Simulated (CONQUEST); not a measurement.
SnAs under changes of volume

One of the cells (22.918 Å³/atom); the others are scaled copies at fixed shape and fractional positions:

```xyz
4
Lattice="4.0171 0.0000 0.0000 0.0000 4.0171 0.0000 0.0000 0.0000 5.6810" Properties=species:S:1:pos:R:3 pbc="T T T"
Sn    0.0000    0.0000    0.0000
Sn    2.0085    2.0085    2.8405
As    0.0000    0.0000    2.8405
As    2.0085    2.0085    0.0000
```

| Property | Result |
| --- | --- |
| Program | CONQUEST 1.3 |
| Functional | PBE |
| Potentials or basis | PseudoDojo NC PBE, DZP, grid of 40 × 40 × 60 points |
| k mesh | 7 × 7 × 5 |
| Occupations | fermi-dirac, width 0.05 eV |
| Spin | no spin polarisation |

```csv
volume (Å³/atom),energy over the lowest point (meV/atom),pressure (GPa)
21.543,104.97,12.3
22.002,73.37,9.8
22.460,48.69,7.5
22.918,29.35,5.9
23.377,?,?
23.835,5.23,2.6
24.294,0.00,1.1
```

Task: What does the run at 23.377 Å³/atom give?

Result: Energy over the lowest point 14.95 meV/atom; pressure 4.2 GPa.

Worked out: A Birch-Murnaghan fit of order 3 (a polynomial in V^(-2/3)) to the other rows has its minimum at 24.74 Å³/atom, just outside them, with B0 = V·E''(V) = 65 GPa and B' = 4.4. It gives 14.99 meV/atom at 23.377 Å³/atom, against the run's 14.95, and -dE/dV = 4.1 GPa, against 4.2.

Energies are extrapolated to zero smearing.

Caveats: the basis of atomic orbitals isn't converged, which shifts pressures, moduli and gaps; the run breaks the cell's symmetry a little.

Time and hardware: 7 timed runs behind this (PBE equation of state) needed 77 to 87 s of wall time each (median 83 s), on one thread of Intel Xeon Platinum 8259CL (Skylake/Cascade Lake). Launch command: `Conquest`. The hosts were shared with other jobs.
